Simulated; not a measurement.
MnAu:

```
Au Mn
1.0
     3.20776    0.00000    0.00000
     0.00000    3.20776    0.00000
     0.00000    0.00000    3.20776
Au Mn
1 1
Direct
  0.00000 0.00000 0.00000
  0.50000 0.50000 0.50000
```

The cell comes from a database or a generator and needn't be the stable form of this composition.

- Program: an electronic-structure code
- Task: phonons
- Functional: PBE
- Potentials or basis: built-in PAW
- Cutoff: 420 eV (not typed: the program's choice for these potentials)
- k mesh: 8 × 8 × 8
- Occupations: fermi-dirac, width 0.05 eV
- Spin: collinear spin, ferromagnetic start
- Starting moments: [0.0, 4.0] μB
- q mesh: 2 × 2 × 2
- Path: [["G", "X", "M", "G", "R", "X"], ["M", "R"]]
- Points for each segment of the path: 8

**Question.** Is this structure dynamically stable at this level, and how far does the spectrum reach?

**Answer.** Yes, as far as this q mesh shows: no mode on the path is imaginary. The highest frequency is 205 cm⁻¹.

A q mesh this small can miss soft modes between its points.

Caveat: the q mesh is small, so phonon branches between its points and thermal values are rough.

Timing: the PBE phonon run behind this took 4.3 min (wall time) on 2 threads of Intel Xeon at 2.5 GHz (Skylake/Cascade Lake), with a peak memory of 0.85 GiB. The host was shared, so the time is rough. The program was a development build.
